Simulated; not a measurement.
This was printed by a script on the program's Python interface, for a single point of GeF4, space group I-43m. What did the script look like? Level of theory: PBE, PAW, cutoff 470 eV, 5×5×5 k-points, fixed occupations.

```xyz
5
Lattice="-2.7425 2.7425 2.7425 2.7425 -2.7425 2.7425 2.7425 2.7425 -2.7425" Properties=species:S:1:pos:R:3 pbc="T T T"
Ge    0.0000    0.0000    0.0000
F     0.9588    0.9588    0.9588
F    -1.7837    1.7837    1.7837
F     1.7837    1.7837   -1.7837
F     1.7837   -1.7837    1.7837
```

```console
$ python gef4.py
GeF4: -7528.865220 eV = -553.361392 Ry = -276.680696 Ha
Fermi level -2.3336 eV, 10 k-points, 24 symmetry operations
forces (eV/A)
  Ge    0.0000    0.0000    0.0000
  F     1.0857    1.0857    1.0857
  F     1.0857   -1.0857   -1.0857
  F    -1.0857   -1.0857    1.0857
  F    -1.0857    1.0857   -1.0857
elf.npy          (36, 36, 36)     min     0.0006  mean     0.2241  max     0.8396
rho.npy          (36, 36, 36)     min     0.0028  mean     0.5090  max    57.6918
v_es.npy         (36, 36, 36)     min   -48.2291  mean     2.3360  max     8.0646
v_tot.npy        (36, 36, 36)     min   -74.5709  mean    -5.3725  max     7.1279
Bader charge Ge +2.685 e
Bader charge F  -0.671 e
Bader charge F  -0.671 e
Bader charge F  -0.671 e
Bader charge F  -0.671 e
grid (36, 36, 36) electrons 42.0
density range 0.0028 to 57.6918 e/A^3
[[57.692  3.603  0.184  0.041  0.213  4.461 13.35   2.355  3.64 ]
 [ 3.603  1.915  0.257  0.053  0.057  0.597  3.512  1.58   0.611]
 [ 0.184  0.257  0.162  0.053  0.018  0.048  0.175  0.207  0.128]
 [ 0.041  0.053  0.053  0.03   0.01   0.006  0.017  0.033  0.041]
 [ 0.213  0.057  0.018  0.01   0.005  0.004  0.014  0.082  0.261]
 [ 4.461  0.597  0.048  0.006  0.004  0.005  0.021  0.213  2.411]
 [13.35   3.512  0.175  0.017  0.014  0.021  0.03   0.174  2.632]
 [ 2.355  1.58   0.207  0.033  0.082  0.213  0.174  0.162  0.644]
 [ 3.64   0.611  0.128  0.041  0.261  2.411  2.632  0.644  1.915]]
cutoffs (eV): 470.0 1880.0  FFT grid: [36, 36, 36]
cell volume 82.509 A^3, 24 symmetry operations
```

The script that was run (others could print the same):

`gef4.py`
```python
from pathlib import Path

import dft as az
import numpy as np


def main() -> None:
    cell = (
        az.Lattice.of((-2.7425, 2.7425, 2.7425), (2.7425, -2.7425, 2.7425), (2.7425, 2.7425, -2.7425))
        .atom("Ge", (0.0, 0.0, 0.0))
        .atom("F", (0.3496, 0.3496, 0.3496))
        .atom("F", (0.6504, 0.0, 0.0))
        .atom("F", (0.0, 0.0, 0.6504))
        .atom("F", (0.0, 0.6504, 0.0))
    )

    setup = (
        cell.calculation()
        .functional("PBE")
        .pseudopotentials("paw")
        .basis(470)
        .kpoints(5, 5, 5)
        .occupations("Fixed")
        .forces()
        .density()
        .potential()
        .electron_localization_function()
        .output_files(volumetric_format="npy")
        .bader_charges()
    )
    result = setup.run(threads=1, pin="off")
    rep = result.report

    energy = rep["free_energy_ev"]
    print("GeF4: {:.6f} eV = {:.6f} Ry = {:.6f} Ha".format(energy, energy / 13.605693, energy / 27.211386))
    print("Fermi level {:.4f} eV, {} k-points, {} symmetry operations".format(rep["fermi_energy_ev"], rep["n_kpoints"], rep["n_symmetry_ops"]))

    print("forces (eV/A)")
    for site, force in zip(result.lattice.sites, rep["forces_ev_ang"]):
        print(f"  {site.symbol:2s} {force[0]:9.4f} {force[1]:9.4f} {force[2]:9.4f}")

    folder = Path(result.write_results("fields"))
    for name in sorted(p.name for p in folder.glob("*.npy")):
        field = np.load(folder / name)
        print(f"{name:16s} {str(field.shape):16s} min {field.min():10.4f}  mean {field.mean():10.4f}  max {field.max():10.4f}")

    charges = result.bader_charges()
    for atom in charges.atoms:
        print(f"Bader charge {atom.symbol:2s} {atom.partial_charge_e:+.3f} e")

    rho = result.density()
    total = sum(ch.density_e_per_ang3 for ch in rho.channels[:2]) if len(rho.channels) < 3 else rho.channels[0].density_e_per_ang3
    print("grid", rho.dims, "electrons", round(float(total.mean() * rho.cell_volume_ang3), 4))
    print(f"density range {total.min():.4f} to {total.max():.4f} e/A^3")
    print(np.array2string(total[:: max(rho.dims[0] // 8, 1), :: max(rho.dims[1] // 8, 1), 0], precision=3, suppress_small=True))

    used = rep["setup"]
    print("cutoffs (eV):", used["ecut_ev"], used["ecutrho_ev"], " FFT grid:", used["fft_dense"])
    print("cell volume {:.3f} A^3, {} symmetry operations".format(used["cell_volume_ang3"], used["n_sym_ops"]))


if __name__ == "__main__":
    main()
```

What to keep in mind:
- Total energies depend on the potentials; only differences at equal settings carry meaning. A total without «per atom» is that of the cell as typed.
- With fixed filling the reported Fermi level is the top filled level among the k-points of the SCF.
- Only differences from the Fermi energy are physical; the zero of the scale is a convention.
- Densities and potentials on the grid are those of the valence electrons, and inside the cores they hang on the potentials used.
- The structure is a deposited one; some such entries were measured under pressure or heat, so a shift against it needn't be the functional's error alone.

(Lines on the test bed's own set-up are left out of the output.)

Timing: of two timed runs behind this (inputs of 5 atoms), the shorter needed 53 s of wall time and the longer 54 s, on one thread (processor not recorded). The program was a development build.
